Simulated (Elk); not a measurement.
## P: levels along high-symmetry lines

```
P
1.0
     2.42469    0.00000    0.00000
     0.00000    2.43854    0.00000
    -0.02031    0.00000    4.85243
P
2
Direct
  0.00000 0.00000 0.25057
  0.00000 0.00000 0.74943
```

Atom numbers follow the list: P1, P2.

Conventional cell: a = 2.425 Å, b = 2.439 Å, c = 4.852 Å, α = 90.00°, β = 90.24°, γ = 90.00°. P (atom 1) has 6 P at 2.42 to 2.44 Å as nearest neighbours.

The cell is the one relaxed in the Materials Project (mp-53), not relaxed further here; entries there can be hypothetical.

These are results of DFT, PBE, all-electron APW+lo, Dirac cores, scalar-relativistic bands with second-variational spin-orbit coupling in Elk 11.2.3 with local patches, not measurements.

Settings: a Γ-centred 13×13×7 k mesh, Fermi–Dirac smearing of 0.0544 eV, R·Kmax = 8 on the mean sphere radius, lmax = 10, no spin polarisation; Elk's stock basis has no local orbital for empty d or f shells, so empty levels can lie too high; no run of a second program bears this one out, and levels, gaps and moments can depend on Elk's basis and start; second-variational spin–orbit splittings of p shells run somewhat low.

Points in fractions of the reciprocal vectors of this cell: Γ (0, 0, 0), Z (0, 0.5, 0), D (0, 0.5, 0.5), B (0, 0, 0.5), A (-0.5, 0, 0.5), E (-0.5, 0.5, 0.5), C2 (-0.5, 0.5, 0). The path joins them by straight lines in the order Γ–Z–D–B–Γ–A–E–Z–C2; legs that retrace an earlier one aren't tabulated. Energies are in eV from the Fermi level.

(1) Is there a gap?

(2) List the levels between -14 and 8 eV at the symmetry points.

Answers

(1) none: bands cross the Fermi level, a metal.

(2) 
Γ: -12.36 (×2), -8.93 (×2), 4.82 (×2), 5.03 (×2), 5.09 (×2), 7.62 (×2), 7.71 (×2), 7.74 (×2), 7.99 (×2)
Z: -12.45 (×2), -8.93 (×2), -7.66 (×2), -5.54 (×2), -5.45 (×2), 0.90 (×2), 7.86 (×2), 7.94 (×2)
D: -11.04 (×2), -10.99 (×2), -7.68 (×2), -7.64 (×2), 0.32 (×2), 0.38 (×2), 6.31 (×2), 6.34 (×2)
B: -3.25 (×2), -3.20 (×2), 5.93 (×2), 5.96 (×2), 6.18 (×2), 6.21 (×2)
A: -10.93 (×2), -10.88 (×2), -7.69 (×2), -7.66 (×2), 0.42 (×2), 0.48 (×2), 6.31 (×2), 6.34 (×2)
E: -6.24 (×2), -6.17 (×2), -4.38 (×2), -4.34 (×2), -4.26 (×2), -4.22 (×2), 2.30 (×2), 2.34 (×2), 4.51 (×2), 4.59 (×2)
C2: -7.64 (×2), -5.55 (×2), -5.43 (×2), -2.43 (×2), -2.33 (×2), -2.25 (×2), -1.63 (×2), 0.89 (×2), 4.88 (×2), 4.91 (×2), 5.00 (×2)

The Elk run behind this (2 atoms in its input) took 5.8 min on one thread (processor not recorded). Command: `OMP_NUM_THREADS=1 elk`.
